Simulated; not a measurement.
**CdSe with Ba replacing Cd, one structure, two calculations**

Cell: a supercell of CdSe (wurtzite type, P6_3mc) built from a COD entry, with the ions relaxed around the defect (PBE).

```cif
data_BaCd15Se16
_symmetry_space_group_name_H-M 'P3m1'
_symmetry_Int_Tables_number 156
_cell_length_a 8.6000
_cell_length_b 8.6000
_cell_length_c 14.0400
_cell_angle_alpha 90.000
_cell_angle_beta 90.000
_cell_angle_gamma 120.000
loop_
_atom_site_label
_atom_site_type_symbol
_atom_site_symmetry_multiplicity
_atom_site_Wyckoff_symbol
_atom_site_fract_x
_atom_site_fract_y
_atom_site_fract_z
Ba Ba 1 a 0.0000 0.0000 0.0458
Cd2 Cd 1 a 0.0000 0.0000 0.4780
Cd3 Cd 3 d 0.0151 0.5076 0.9901
Cd4 Cd 3 d 0.9862 0.4931 0.5071
Cd9 Cd 3 d 0.1785 0.8215 0.2625
Cd10 Cd 3 d 0.1640 0.8360 0.7383
Cd15 Cd 1 c 0.6667 0.3333 0.2405
Cd16 Cd 1 c 0.6667 0.3333 0.7660
Se17 Se 1 a 0.0000 0.0000 0.2603
Se18 Se 1 a 0.0000 0.0000 0.6719
Se19 Se 3 d 0.0040 0.5020 0.1813
Se20 Se 3 d 0.9904 0.4952 0.6923
Se25 Se 3 d 0.1746 0.8254 0.4487
Se26 Se 3 d 0.1674 0.8326 0.9254
Se31 Se 1 c 0.6667 0.3333 0.4291
Se32 Se 1 c 0.6667 0.3333 0.9518
```

One atom of each set is listed.

First run. Level of theory: DFT, PBE, plane waves and PAW, scalar-relativistic, 420 eV cutoff, Γ-centred 3×3×2 k-points, Fermi–Dirac smearing 0.01 eV.

```
site  V_zz (10²¹ V/m²)     η
  Ba            -15.22  0.00
 Cd2              3.60  0.00
 Cd3              5.76  0.33
 Cd4              1.90  0.66
 Cd9             -4.77  0.68
Cd10              3.35  0.31
Cd15              1.29  0.00
Cd16             -3.04  0.00
Se17             -20.7  0.00
Se19              2.16  0.28
Se20             -1.95  0.08
Se25             -4.52  0.02
Se26            -17.36  0.01
Se31              3.24  0.00
```

Second run. The same atoms and settings, except that the functional is r2SCAN and the cutoff is 500 eV.

(1) What does the second run give?

## Answers

(1) 

```json
{"site": "Ba", "V_zz": "-15.92", "η": "0.00", "change of V_zz": "-0.70"}
{"site": "Cd2", "V_zz": "4.07", "η": "0.00", "change of V_zz": "+0.47"}
{"site": "Cd3", "V_zz": "6.14", "η": "0.34", "change of V_zz": "+0.38"}
{"site": "Cd4", "V_zz": "2.03", "η": "0.67", "change of V_zz": "+0.13"}
{"site": "Cd9", "V_zz": "-5.09", "η": "0.68", "change of V_zz": "-0.32"}
{"site": "Cd10", "V_zz": "3.62", "η": "0.30", "change of V_zz": "+0.27"}
{"site": "Cd15", "V_zz": "1.31", "η": "0.00", "change of V_zz": "+0.02"}
{"site": "Cd16", "V_zz": "-3.20", "η": "0.00", "change of V_zz": "-0.16"}
{"site": "Se17", "V_zz": "-20.8", "η": "0.00", "change of V_zz": "-0.11"}
{"site": "Se19", "V_zz": "1.85", "η": "0.64", "change of V_zz": "-0.31"}
{"site": "Se20", "V_zz": "-1.80", "η": "0.17", "change of V_zz": "+0.15"}
{"site": "Se25", "V_zz": "-4.86", "η": "0.03", "change of V_zz": "-0.34"}
{"site": "Se26", "V_zz": "-16.92", "η": "0.02", "change of V_zz": "+0.44"}
{"site": "Se31", "V_zz": "3.08", "η": "0.00", "change of V_zz": "-0.16"}
```

The largest change of V_zz is on Ba, from -15.22 to -15.92. In per cent, |V_zz| changes by +5 on Ba, +2 to +13 on Cd, -15 to +8 on Se (all sites that start above 0.5). Where |V_zz| stays above 0.1, η moves most on Se19, from 0.28 to 0.64. The table leaves out 2 of the 16 sites, with |V_zz| up to 3.07; their tensors move by 0.05 at most along any direction. The statements above cover all sites.

The defect repeats with the cell of 32 atoms, so it feels its images: sites between two images don't show the values beside a lone defect, and zeros or small values of η there can come from the images' arrangement. Cd and Se carry a gradient in the pure host already, so the values there aren't the defect's effect alone. The relaxation keeps the site symmetry 3m of the start, so the impurity can move only along its axis; a start off the site could end lower.
For the first run: Without spin–orbit coupling (the program notes it for Ba and Cd) the gradients can shift by some per cent, and by up to a factor of two, as the program warns. With a gap of 0.7 eV on this mesh, small gradients can still move by 0.1 × 10²¹ V/m² or more as the k-mesh gets denser.
For the second run: Without spin–orbit coupling (the program notes it for Ba and Cd) the gradients can shift by some per cent, and by up to a factor of two, as the program warns.

Cost: of two timed runs behind this (inputs of 32 atoms), the shorter needed 2.7 min of wall time and the longer 5.8 min, on 4 threads of AMD EPYC 9R45 (Zen 5) or Arm Neoverse N1. Launch command: `dft run input.yaml --threads 4 --pin off --max-ram 8192MiB --backend cpu --events-out ev --progress --plain --runs-dir out`. The machines were shared, and the program was a development build.
